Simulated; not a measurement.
**AlH3 with a defect (Sn on an Al site): a single-point run**

Wanted: field gradients for AlH3 with a defect (Sn on an Al site).

Computed with an electronic-structure code (DFT, PBE, plane-wave PAW, default files, scalar-relativistic, unless a step's input says otherwise).

## Step 1: Starting point

Symmetry: R-3, No. 148, trigonal system. The conventional cell has a = 16.746 Å, b = 16.746 Å, c = 22.250 Å, α = 90.00°, β = 90.00°, γ = 120.00°. Sn (site symmetry -3) is surrounded by 6 H at 3.23 Å. Al (site symmetry -1) has 6 H at 3.23 Å as nearest neighbours. Al (site symmetry -3) has 6 H at 3.23 Å as nearest neighbours. Around H (site symmetry 1) lie 2 Al at 3.23 Å. Around H (site symmetry 1) lie 1 Sn at 3.23 Å and 1 Al at 3.23 Å.

The input asks for a charge of +1 e on the cell.

Coordinates:

```cif
data_structure
_symmetry_space_group_name_H-M 'R-3:H'
_symmetry_Int_Tables_number 148
_cell_length_a 16.7464
_cell_length_b 16.7464
_cell_length_c 22.2504
_cell_angle_alpha 90.000
_cell_angle_beta 90.000
_cell_angle_gamma 120.000
_cell_volume 5403.93
loop_
_atom_site_label
_atom_site_type_symbol
_atom_site_symmetry_multiplicity
_atom_site_Wyckoff_symbol
_atom_site_fract_x
_atom_site_fract_y
_atom_site_fract_z
_atom_site_occupancy
Sn1 Sn 3 a 0.00000 0.00000 0.00000 1
Al1 Al 9 e 0.16667 0.83333 0.33333 1
Al2 Al 3 b 0.33333 0.66667 0.16667 1
Al3 Al 9 d 0.16667 0.83333 0.83333 1
H1 H 18 f 0.31400 0.81400 0.25000 1
H2 H 18 f 0.81400 0.31400 0.25000 1
H3 H 18 f 0.31400 0.31400 0.25000 1
H4 H 18 f 0.14733 0.48067 0.91667 1
```

## Step 2: The calculation

File input.yaml:

```yaml
crystal:
  lattice:
    - [-8.37318577, -4.83426106, 7.416797]
    - [8.37318577, -4.83426106, 7.416797]
    - [0.0, 9.66852212, 7.416797]
  atoms:
    - { symbol: Sn, position: [0.0, 0.0, 0.0] }
    - { symbol: Al, position: [0.5, 0.5, 0.0] }
    - { symbol: Al, position: [0.5, 0.0, 0.5] }
    - { symbol: Al, position: [0.0, 0.5, 0.5] }
    - { symbol: Al, position: [0.5, 0.5, 0.5] }
    - { symbol: Al, position: [0.0, 0.0, 0.5] }
    - { symbol: Al, position: [0.0, 0.5, 0.0] }
    - { symbol: Al, position: [0.5, 0.0, 0.0] }
    - { symbol: H, position: [0.436, 0.564, 0.75] }
    - { symbol: H, position: [0.936, 0.064, 0.75] }
    - { symbol: H, position: [0.936, 0.564, 0.25] }
    - { symbol: H, position: [0.436, 0.064, 0.25] }
    - { symbol: H, position: [0.75, 0.436, 0.564] }
    - { symbol: H, position: [0.25, 0.936, 0.564] }
    - { symbol: H, position: [0.25, 0.436, 0.064] }
    - { symbol: H, position: [0.75, 0.936, 0.064] }
    - { symbol: H, position: [0.564, 0.75, 0.436] }
    - { symbol: H, position: [0.064, 0.25, 0.436] }
    - { symbol: H, position: [0.064, 0.75, 0.936] }
    - { symbol: H, position: [0.564, 0.25, 0.936] }
    - { symbol: H, position: [0.564, 0.436, 0.25] }
    - { symbol: H, position: [0.064, 0.936, 0.25] }
    - { symbol: H, position: [0.064, 0.436, 0.75] }
    - { symbol: H, position: [0.564, 0.936, 0.75] }
    - { symbol: H, position: [0.25, 0.564, 0.436] }
    - { symbol: H, position: [0.75, 0.064, 0.436] }
    - { symbol: H, position: [0.75, 0.564, 0.936] }
    - { symbol: H, position: [0.25, 0.064, 0.936] }
    - { symbol: H, position: [0.436, 0.25, 0.564] }
    - { symbol: H, position: [0.936, 0.75, 0.564] }
    - { symbol: H, position: [0.936, 0.25, 0.064] }
    - { symbol: H, position: [0.436, 0.75, 0.064] }
total_charge: 1
kpoints:
  mp_grid: { grid: [3, 3, 3] }
scf:
  occupations: { method: fermi_dirac, width: 0.01 }
  max_iter: 50
hamiltonian:
  xc: pbe
  pseudopotentials: { kind: paw }
output:
  forces: true
  stress: true
  populations: true
  efg:
    quadrupole_moments_barn: { Sn: -0.132, Al: 0.1466, H: 0.00285783 }
    contact_densities: true
```

Launch:

```sh
$ dft run input.yaml --threads 1 --pin off --max-ram 2560MiB --backend cpu --events-out ev --progress --plain --runs-dir out
```

Q: Will this input give a usable result? If not, why, and what should change?

This run ends as converged, with warnings (gradients without spin orbit). Convergence says nothing about whether the input makes sense.

The structure is inflated by the factor 1.89 between bohr and ångström. The shortest distance in the input is 3.23 Å, between atoms 1 (Sn) and 19 (H).

The cure: divide the lengths by 1.8897.

Cost: of two timed runs behind this (inputs of 32 atoms), the shorter took 16 s of wall time and the longer 1.7 min, on one thread of Arm Neoverse V1. The hosts were shared, so the times are rough. The program was a development build.
